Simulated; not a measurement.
# CaGaSiH: quadrupole couplings from first principles

```
Ca Ga Si H
1.0
     4.09110    0.00000    0.00000
    -2.04555    3.54300    0.00000
     0.00000    0.00000    4.76280
Ca Ga Si H
1 1 1 1
Cartesian
  0.0000 2.3620 0.0000
  0.0000 0.0000 2.6519
  2.0456 1.1810 2.0656
  0.0000 0.0000 4.4056
```

Atom numbers follow the list: Ca1, Ga2, Si3, H4.

The cell is COD entry 4124017, as deposited and not checked against the literature; nothing was relaxed.

Methods: DFT, PBE, all-electron PAW with datasets made for the crystal, scalar-relativistic; DFT, PBE, PAW with the program's default frozen-core files, scalar-relativistic.

For the crystal-made all-electron datasets (AE datasets): a Γ-centred 7×7×5 k mesh, Fermi–Dirac smearing of 0.03 eV, cutoff 360 eV (chosen by the program for this cell), no spin polarisation. PAW takes a cutoff of 420 eV at this cell. The runs share mesh, smearing and spin set-up.

Vzz is the principal value of largest size of the traceless field-gradient tensor, in 10²¹ V/m², and η = (Vxx − Vyy)/Vzz with |Vzz| ≥ |Vyy| ≥ |Vxx|.

```json
{"site": "Ca1", "site symmetry": "3m.", "Vzz (η), AE datasets": "1.49 (η = 0.00)", "Vzz (η), PAW": "1.49 (η = 0.00)"}
{"site": "Ga2", "site symmetry": "3m.", "Vzz (η), AE datasets": "6.42 (η = 0.00)", "Vzz (η), PAW": "6.42 (η = 0.00)"}
{"site": "Si3", "site symmetry": "3m.", "Vzz (η), AE datasets": "-2.04 (η = 0.00)", "Vzz (η), PAW": "-2.00 (η = 0.00)"}
{"site": "H4", "site symmetry": "3m.", "Vzz (η), AE datasets": "0.31 (η = 0.00)", "Vzz (η), PAW": "0.31 (η = 0.00)"}
```

Problem. Taking Q(Ca-43) = -0.0408 b, what quadrupole coupling constant follows at Ca1 from AE datasets?

Solution. Cq = eQVzz/h = 24.180 MHz × -0.0408 × (1.49) = -1.47 MHz.

Timing: of two timed runs behind this (inputs of 4 atoms), the shorter took 19 s of wall time and the longer 34 s, on one thread (processor not recorded). The program was a development build.
